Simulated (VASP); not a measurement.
# Li2Se (Fm-3m) in VASP: further runs, part 2 of 2

VASP 6.6.1. The steps go on from the part before.

## 3. Relaxation of cell and atoms, PBEsol+D3

Contents of INCAR:

```
SYSTEM = Li2Se
ALGO = Fast ; EDIFF = 1E-7
EDIFFG = -0.005 ; ENCUT = 600
GGA = PS ; IBRION = 2
ISIF = 3 ; ISMEAR = -1
IVDW = 11 ; LASPH = .TRUE.
LCHARG = .FALSE. ; LREAL = .FALSE.
LWAVE = .FALSE. ; NELM = 100
NSW = 40 ; PREC = Accurate
SIGMA = 0.05
```

Contents of KPOINTS:

```
k-points
0
G
  8 8 8
  0 0 0
```

Contents of POSCAR:

```
Li2Se
1.0
    0.0000000000      3.0025000000      3.0025000000
    3.0025000000      0.0000000000      3.0025000000
    3.0025000000      3.0025000000      0.0000000000
Se Li
1 2
Direct
    0.0000000000      0.0000000000      0.0000000000
    0.7500000000      0.7500000000      0.7500000000
    0.2500000000      0.2500000000      0.2500000000
```

Potentials or basis: VASP PAW PBE potentials, release 64 (Se, Li_sv).

On the command line:

```console
$ cat potpaw_PBE.64/Se/POTCAR potpaw_PBE.64/Li_sv/POTCAR > POTCAR
$ mpirun -np 1 vasp_std > vasp.out
```

OUTCAR:

```text
SYSTEM = Li2Se
   EDIFF = 1E-7
   EDIFFG = -0.005
   ENCUT = 600
   GGA = PS
   IBRION = 2
   ISIF = 3
   ISMEAR = -1
   IVDW = 11
   LASPH = .TRUE.
   LREAL = .FALSE.
   NELM = 100
   NSW = 40
   PREC = Accurate
 IVDW          = 11

 ion  position               nearest neighbor table
   1  0.000  0.000  0.000-   2 2.60   3 2.60   2 2.60   2 2.60   2 2.60   3 2.60   3 2.60   3 2.60

   2  0.750  0.750  0.750-   1 2.60   1 2.60   1 2.60   1 2.60
   3  0.250  0.250  0.250-   1 2.60   1 2.60   1 2.60   1 2.60

  LATTYP: Found a face centered cubic cell.
 ALAT       =     6.0050000000

  Lattice vectors:

 A1 = (   0.0000000000,   3.0025000000,   3.0025000000)
 A2 = (   3.0025000000,   0.0000000000,   3.0025000000)
 A3 = (   3.0025000000,   3.0025000000,   0.0000000000)

Analysis of symmetry for initial positions (statically):
=====================================================================
 Subroutine PRICEL returns:
 Original cell was already a primitive cell.

 Routine SETGRP: Setting up the symmetry group for a
 face centered cubic supercell.

 Subroutine GETGRP returns: Found 48 space group operations
 (whereof 48 operations were pure point group operations)
 out of a pool of 48 trial point group operations.

The static configuration has the point symmetry O_h .

Analysis of symmetry for dynamics (positions and initial velocities):
=====================================================================
 Subroutine PRICEL returns:
 Original cell was already a primitive cell.
[... 162 lines left out ...]

------------------------ aborting loop because EDIFF is reached ----------------------------------------

 Edisp (eV)   -0.44181

 E8    (eV) :    -0.2468
[... 32 lines left out ...]
--------------------------------------- Ionic step        2  -------------------------------------------

 number of electron      11.9999999 magnetization

 E-fermi :   2.2170     XC(G=0):  -8.5398

 val. band max:        1.1680960654   @ k =   0.0000   0.0000   0.0000
 cond. band min:       3.9635423030   @ k =   0.5000   0.5000   0.0000
 fundamental gap:      2.7954462376
 Fermi energy:         2.2169908428

 k-point     1 :       0.0000    0.0000    0.0000
  band No.  band energies     occupation
      1     -42.7899      2.00000
      2     -42.7595      2.00000
      3     -10.3567      2.00000
      4       1.1681      2.00000
      5       1.1681      2.00000
      6       1.1681      2.00000
      7       4.5931      0.00000
      8       6.7509      0.00000
      9       6.7509      0.00000
     10       6.7509      0.00000
[... 380 lines left out ...]
--------------------------------------- Ionic step        4  -------------------------------------------

 number of electron      12.0000004 magnetization

 Free energy of the ion-electron system (eV)
  ---------------------------------------------------
  ext. energy  EPLUGINS =         0.00000000
  ---------------------------------------------------
  free energy    TOTEN  =       -11.54813825 eV

  energy without entropy =      -11.54813825  energy(sigma->0) =      -11.54813825

 E-fermi :   2.4375     XC(G=0):  -8.6736

 val. band max:        1.3836002815   @ k =   0.0000   0.0000   0.0000
 cond. band min:       4.1432132487   @ k =   0.5000   0.5000   0.0000
 fundamental gap:      2.7596129672
 Fermi energy:         2.4374656188

 k-point     1 :       0.0000    0.0000    0.0000
  band No.  band energies     occupation
      1     -42.5252      2.00000
      2     -42.4901      2.00000
      3     -10.2437      2.00000
      4       1.3836      2.00000
      5       1.3836      2.00000
      6       1.3836      2.00000
      7       4.9638      0.00000
      8       6.9770      0.00000
      9       6.9770      0.00000
     10       6.9770      0.00000
[... 333 lines left out ...]
  FREE ENERGIE OF THE ION-ELECTRON SYSTEM (eV)
  ---------------------------------------------------
  free  energy   TOTEN  =       -12.0341894401 eV

  energy  without entropy=      -12.0341894401  energy(sigma->0) =      -12.03418944

 reached required accuracy - stopping structural energy minimisation
```

Wall time 44 s (1 thread of Intel Xeon 6975P-C (Granite Rapids), shared host); peak memory 0.23 GiB.

What came out:

| Quantity | Value |
| --- | --- |
| Free energy | -12.0342 eV |
| Relaxed volume | 16.68 Å³/atom |
| Relaxed cell | a = 4.136 Å, b = 4.136 Å, c = 4.136 Å, α = 60.00°, β = 60.00°, γ = 60.00° |
| Space group after relaxing (to 0.05 Å) | Fm-3m (No. 225) |
| Energy gained by relaxing | 11.9 meV/atom |
| Ionic steps | 4 |
| Pressure after relaxing | 0.0 GPa |
| Band gap on the k mesh | 2.76 eV, indirect (least direct gap 3.58 eV) |
| Dispersion energy per atom | -0.162 eV |

Step by step:
```
step  energy change (eV)  largest force (eV/Å)  pressure (GPa)  volume (Å³)
   1              0.0000                0.0000           -2.62        54.14
   2             -0.0282                0.0000           -1.29        51.86
   3             -0.0357                0.0000           -0.10        50.18
   4             -0.0357                0.0000            0.00        50.05
```

Final structure:
```
Se Li
1.0
     0.00000    2.92494    2.92494
     2.92494    0.00000    2.92494
     2.92494    2.92494    0.00000
Se Li
1 2
Cartesian
  5.8499 2.9249 2.9249
  4.3874 4.3874 4.3874
  1.4625 1.4625 1.4625
```

Caveat: the cutoff is under 1.25 times the usual one of these potentials, so pressure, stress and relaxed cells hold a basis-set (Pulay) error; the PAW data sets were made with another functional, which shifts forces and pressure a little. A k mesh can miss the band edges.
